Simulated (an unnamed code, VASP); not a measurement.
**Cr: VASP beside the unnamed code**

```xyz
1
Lattice="-1.4420 1.4420 1.5573 1.4420 -1.4420 1.5573 1.4420 1.4420 -1.5573" Properties=species:S:1:pos:R:3 pbc="T T T"
Cr    0.0000    0.0000    0.0000
```

Change from the starting cell: strain +0.000 along x and y, +0.080 along z, atoms carried along.

Alike in both runs: task single point; functional PBE; k mesh 24 × 24 × 24; occupations gaussian, width 0.15 eV; no spin polarisation.

```csv
,VASP,unnamed code
version,VASP 6.6.1,unnamed code
potentials or method,"VASP PAW PBE potentials, release 64 (Cr_pv)","scalar-relativistic, plane waves, PAW"
plane-wave cutoff (eV),520,420
valence electrons in the cell,12,14
```

|  | VASP | unnamed code | unnamed code less VASP |
| --- | --- | --- | --- |
| gap on the k mesh at the Fermi level (eV) | none | none | - |
| pressure (GPa) | -22.6 | -22.4 | +0.26 |
| largest component of the traceless stress (GPa) | 12.25 | 12.36 | +0.104 |

A gap of «none» marks a metal or a gap that the smearing closes. With one functional, cell and mesh, what is left measures potentials, basis and numerics. The two sets of potentials don't hold the same shells in valence.

Caveats: so large a pressure means that the cell lies far from this level's equilibrium, or that cutoff or potentials fall short (VASP); the run has no spin polarisation. Spin polarisation is off, so any magnetic state and its effect on volume and gap are missing.

How long it took:

- unnamed code: 6.5 s of wall time on 1 thread of an Arm Neoverse V2, started by `dft run input.yaml --threads 1 --pin off --max-ram 2560MiB --backend cpu --events-out ev --progress --plain --runs-dir out`.

Each run was timed once on a host shared with other jobs, which can slow it. A time includes anything else that the run computed. The unnamed code was a development build.
